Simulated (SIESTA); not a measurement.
**P2Ru under changes of volume**

One of the cells (14.424 Å³/atom); the others are scaled copies at fixed shape and fractional positions:

```
CELL_PARAMETERS angstrom
5.11690 0.00000 0.00000
0.00000 5.89150 0.00000
0.00000 0.00000 2.87090
ATOMIC_POSITIONS crystal
Ru 0.50000 0.50000 0.50000
Ru 0.00000 0.00000 0.00000
P 0.33830 0.87270 0.50000
P 0.66170 0.12730 0.50000
P 0.83830 0.62730 0.00000
P 0.16170 0.37270 0.00000
```

| Property | Result |
| --- | --- |
| Program | SIESTA 5.4.2 |
| Functional | LDA |
| Potentials or basis | PseudoDojo 0.4 standard (LDA files) |
| Basis | DZP (energy shift 0.003 Ry; two zetas on semicore shells) |
| Grid cutoff | 800 Ry |
| Energy shift | 0.003 Ry |
| k mesh | 4 × 4 × 7 |
| Occupations | fermi-dirac, width 0.05 eV |
| Spin | no spin polarisation |

```tsv
volume (Å³/atom)	energy over the lowest point (meV/atom)	pressure (GPa)	gap on the mesh (eV)	largest force (eV/Å)
13.559	26.25	12.6	0.51	0.270
13.847	8.57	7.2	0.52	0.216
14.136	0.16	2.3	0.53	0.180
14.424	0.00	-2.1	0.53	0.163
14.713	?	?	?	?
15.001	21.21	-9.4	0.54	0.190
15.290	41.01	-12.5	0.54	0.220
```

Problem. What does the run at 14.713 Å³/atom give?

Solution. Energy over the lowest point 7.30 meV/atom; pressure -6.0 GPa; gap on the mesh 0.54 eV; largest force 0.169 eV/Å.

Worked out: A Birch-Murnaghan fit of order 3 (a polynomial in V^(-2/3)) to the other rows has its minimum at 14.28 Å³/atom with B0 = V·E''(V) = 215 GPa and B' = 4.6 at fixed shape and positions, which overstates the stiffness. It gives 7.32 meV/atom at 14.713 Å³/atom, against the run's 7.30, and -dE/dV = -6.0 GPa, against -6.0. A straight line through the other rows of the gap, of slope 0.24 eV per unit of ln V, gives 0.53 eV, against the run's 0.54.

Energies are extrapolated to zero smearing.

Caveats: an odd mesh through Γ misses points on the zone boundary, where band edges often lie; the basis of atomic orbitals isn't converged, which shifts pressures, moduli and gaps. Spin-orbit coupling on Ru is left out.

Time and hardware: 7 timed runs behind this (LDA single point; inputs of 6 atoms) took 6.8 to 7.1 min of wall time each (median 6.8 min), on one thread of Intel Xeon at 2.5 GHz (Skylake/Cascade Lake). Launch command of the longest: `siesta < P2Ru.fdf > P2Ru.out 2>&1`. The hosts were shared with other jobs, which can slow a run.
